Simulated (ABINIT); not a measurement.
The system is SbPd.

```
Sb Pd
1.0
     4.07530    0.00000    0.00000
    -2.03765    3.52931    0.00000
     0.00000    0.00000    5.59100
Sb Pd
2 2
Direct
  0.66667 0.33333 0.75000
  0.33333 0.66667 0.25000
  0.00000 0.00000 0.50000
  0.00000 0.00000 0.00000
```

Base run:

* Program: ABINIT 10.8.3 (patched build)
* Functional: PBEsol
* Potentials or basis: PseudoDojo NC SR PBEsol v0.4.1 standard
* Cutoff: 1007 eV
* k mesh: 6 × 6 × 4
* Occupations: fermi-dirac, width 0.05 eV
* Spin: no spin polarisation

Its results: band gap on the k mesh none (metal or under the smearing width); pressure -0.5 GPa.

Problem. The run is repeated on the same cell with these changes: functional from PBEsol to LDA; potentials or basis from PseudoDojo NC SR PBEsol v0.4.1 standard to PseudoDojo NC SR LDA v0.4.1 standard; cutoff from 1007 eV to 1088 eV. What comes out?

Solution. Band gap on the k mesh none (metal or under the smearing width); pressure -2.7 GPa.

Not every run made on this cell is shown here.

Wall-clock times with 4 atoms in the input: PBEsol single point, 2.9 min on one thread of Intel Xeon 6975P-C (Granite Rapids); LDA single point, 4 min on one thread of Arm Neoverse V1. Launch command: `abinit run.abi > log 2>&1`. Each time covers all that its run computed. The hosts were shared with other jobs.
